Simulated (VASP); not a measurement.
Input of a VASP 6.6.1 run:

INCAR

```
SYSTEM = TiSe2
ALGO = Normal
EDIFF = 1E-8
ENCUT = 520
GGA = PS
ISIF = 2
ISMEAR = 0
LASPH = .True.
LCHARG = .False.
LEFG = .True.
LREAL = .False.
LWAVE = .False.
NELM = 100
PREC = Accurate
SIGMA = 0.02
```

Contents of KPOINTS:

```
k-points
0
Gamma
  9 9 5
  0 0 0
```

File POSCAR:

```
TiSe2
1.0
    3.5360000000      0.0000000000      0.0000000000
   -1.7680000000      3.0622658278      0.0000000000
    0.0000000000      0.0000000000      6.0040000000
Se Ti
2 1
Direct
    0.6666666667      0.3333333333      0.7448000000
    0.3333333333      0.6666666667      0.2552000000
    0.0000000000      0.0000000000      0.0000000000
```

Potentials or basis: VASP PAW PBE potentials, release 64 (Se, Ti_sv).

Command:

```sh
$ cat potpaw_PBE.64/Se/POTCAR potpaw_PBE.64/Ti_sv/POTCAR > POTCAR
$ mpirun -np 1 vasp_std > vasp.out
```

Question: What does it give for the band gap on the k mesh?

Answer: None (metal or under the smearing width).

Question: Estimate the largest force.

Answer: 0.072 eV/Å.

Stress tensor (GPa, compression positive):
```
-2.66  0.00  0.00
 0.00 -2.66  0.00
 0.00  0.00 -1.25
```

Caveat: the PAW data sets were made with another functional, which shifts forces and pressure a little; this functional lacks dispersion, which binds the layers, so the pressure and a relaxed spacing across them are unreliable.

The VASP run behind this (3 atoms in its input) took 30 s (wall time) on one MPI rank of Intel Xeon 6975P-C (Granite Rapids). The host was shared with other jobs.
